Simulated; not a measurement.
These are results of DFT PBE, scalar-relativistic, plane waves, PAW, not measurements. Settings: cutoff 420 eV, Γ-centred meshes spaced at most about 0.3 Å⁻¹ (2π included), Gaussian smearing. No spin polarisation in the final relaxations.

All energies are static (0 K, no zero-point motion).

Two forms of ScAlN2 were relaxed alike.

A.

```yaml
crystal:
  lattice:
    - [2.19776, 1.26888, 2.61315]
    - [-2.19776, 1.26888, 2.61315]
    - [0.00000, -2.53776, 2.61315]
  atoms:
    - { symbol: Sc, position: [0.50000, 0.50000, 0.50000] }
    - { symbol: Al, position: [0.00000, 0.00000, 0.00000] }
    - { symbol: N, position: [0.23480, 0.23480, 0.23480] }
    - { symbol: N, position: [0.76520, 0.76520, 0.76520] }
```

B.

```yaml
crystal:
  lattice:
    - [3.33999, 0.00000, 0.00000]
    - [-1.67000, 2.89252, 0.00000]
    - [0.00000, 0.00000, 5.19591]
  atoms:
    - { symbol: Sc, position: [0.66667, 0.33333, 0.54850] }
    - { symbol: Al, position: [0.00000, 0.00000, 0.06122] }
    - { symbol: N, position: [0.66667, 0.33333, 0.96483] }
    - { symbol: N, position: [0.00000, 0.00000, 0.42545] }
```

Question: Which is lower in energy, and by how much?

Answer: B is lower, by 0.85 eV/atom. A has space group R-3m (No. 166), 10.9 Å³/atom and a gap of 0.73 eV on its mesh; B has Sc and Al ordered on wurtzite sites, space group P3m1 (No. 156), 12.5 Å³/atom and a gap of 3.16 eV. Counting N atoms around Al and Sc (those within 1.25 times the shortest such distance or 1.15 times the sum of covalent radii, 1.27 where that leaves under three; a plus sign parts nearer from farther groups), A has Sc 2+6, Al 2 and B has Sc 4, Al 4. The lower one is the more open, so pressure narrows the difference. Both come from invented guesses. A third cell relaxed alike, in I4_1/amd (a Materials Project cell), lies 10 meV/atom below the lower of the two.

Kohn–Sham gaps at this level usually fall short of measured ones. Cells relaxed within their symmetry can be saddle points.

The large preference for B follows mainly from aluminium's surroundings. In A, Al sits at an inversion centre with only two near N atoms in a straight line, an arrangement that suits closed-shell d¹⁰ ions such as Cu(I) but not Al(III), which has no filled d shell to support it and normally binds four or six anions. B gives Al its familiar nitride tetrahedron, at some cost to the larger Sc, which favours six neighbours, as in rock-salt ScN. The narrower gap of A probably reflects poorly stabilised N 2p states at the valence edge.

B is therefore far better than A, but it is not the ground state, since the I4_1/amd cell lies lower. That margin of 10 meV/atom is small enough for another functional to reverse, and it fits the known competition between wurtzite and rock-salt arrangements in Sc-rich AlN if the third cell is, as its space group suggests, an ordered rock-salt variant. Although compression favours A over B, other dense forms with six-coordinate cations would probably take over first.

Run times: 3 of the runs behind this (PBE cell relaxation; inputs of 4 to 8 atoms) took 45 s to 3.5 min of wall time each, on one thread of Intel Xeon at 2.5 GHz (Skylake/Cascade Lake). Launch command: `dft run input.yaml --threads 1 --pin off --max-ram 2560MiB --backend cpu --events-out ev --progress --plain --runs-dir out`. The hosts were shared with other jobs. The program was a development build.
